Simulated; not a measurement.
## YHg under pressure

These are results of DFT PBEsol, scalar-relativistic, plane waves, PAW, not measurements. Settings: 420 eV plane-wave cutoff, Γ-centred 12×12×12 mesh, Fermi-Dirac smearing of 0.15 eV. No spin polarisation. Phonons by linear response, acoustic sum rule imposed.

The cell, relaxed at this level:
```
Y Hg
1.0
     3.66493    0.00000    0.00000
     0.00000    3.66493    0.00000
     0.00000    0.00000    3.66493
Y Hg
1 1
Direct
  0.50000 0.50000 0.50000
  0.00000 0.00000 0.00000
```

In a metal, frequencies and elastic constants depend on the k mesh and the smearing, soft modes and shear constants most. Spin–orbit coupling is left out, which matters for heavy elements.

Task: The cell is relaxed again at 5 and 15 GPa. How do volume, gap and optical modes at Γ (cm⁻¹, counted from the lowest optical one; a degenerate one stands once) change?

Result:
```csv
,0 GPa,5 GPa,15 GPa
V/V0,1.000,0.943,0.864
gap (eV),0.00,0.00,0.00
mode 1,102,118,144
```

Timing: 3 timed runs behind this (PBEsol phonon) needed 43 to 62 s of wall time each, on one thread of Arm Neoverse V1. The hosts were shared with other jobs. The program was a development build.
